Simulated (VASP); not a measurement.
Results of a calculation; reference values are marked as such.
# Does it matter? KPOINTS_OPT_MODE in density of states at the Fermi level

In 17 series on 17 materials only this choice changed; each option is compared with the first row's run of the same material. Wanted: states at the Fermi level within 5 %; Fermi level on the dense mesh within 0.02 eV.

| KPOINTS_OPT_MODE | Runs | Within half of the tolerance | Further off | No result | Median time against the first row |
|---|---|---|---|---|---|
| 1 | 17 | 17 | 0 | 0 | 1 |
| 2 | 17 | 17 | 0 | 0 | 1.42 |

Times are compared on one kind of processor with the same number of cores, for runs of at least five seconds.

Among the options that agree in at least nine runs of ten, no other saves much time. All of them give the same answer within the tolerance, so only the time decides.

Materials: Al, AlFe, Au, Ba, Be, Cu, Fe, Mg, Mo, Pb, PdIn, Pt, Rb, Ru, W, Y, ZnAu.

Time and hardware: 17 timed runs behind this took 5.8 to 23 min of wall time each (median 11 min), on 2 MPI ranks of various AMD EPYC and Intel Xeon processors. Launch command: `mpirun -np 2 vasp_std > vasp.out`. The hosts were shared with other jobs, which can slow a run.
